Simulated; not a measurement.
**Structures of Ba2ZnSb2: which is lowest?**

Plane-wave DFT with scalar-relativistic PAW potentials, cutoff 420 eV, Γ-centred meshes chosen by cell and gap, Gaussian smearing with energies taken to zero width. Every cell was relaxed (cell and atoms) in a run of its own, within the symmetry of its start. Functional: PBE.

Relaxed structures (starts from databases or built by putting these elements on another compound's sites):
A. Ibam, 10 atoms in the computed cell, a = 7.261 Å, b = 14.275 Å, c = 7.038 Å; sites (symmetry × multiplicity) Ba ..m × 8, Zn 222 × 4, Sb ..m × 8; start: database
B. I4/mmm, 5 atoms in the computed cell, a = 6.715 Å, c = 13.935 Å; sites (symmetry × multiplicity) Ba -4m2 × 4, Zn 4/mmm × 2, Sb 4mm × 4; start: built

Task: Rank them by energy. Could pressure change the order?

Result:
| structure | group | E − E(lowest) (meV/atom) | V (Å³/atom) | gap on mesh (eV) |
| --- | --- | --- | --- | --- |
| A | Ibam | 0.0 | 36.48 | 0.36 |
| B | I4/mmm | 283 | 62.83 | 1.46 |

A is lowest, 283 meV/atom under B. The lowest is also the densest of these, so pressure wouldn't bring one of the others in at first order. Other structures may lie lower than all of these, and vibrations aren't counted.

Spin-orbit coupling is left out, which matters for the bands of heavy elements.

Of two timed runs behind this (PBE cell relaxation; inputs of 5 to 10 atoms), the shorter took 3.3 min of wall time and the longer 13 min, on one thread of Arm Neoverse V1 or Arm Neoverse V2. Launch command: `dft run input.yaml --threads 1 --pin off --max-ram 2560MiB --backend cpu --events-out ev --progress --plain --runs-dir out`. The hosts were shared, and the program was a development build.
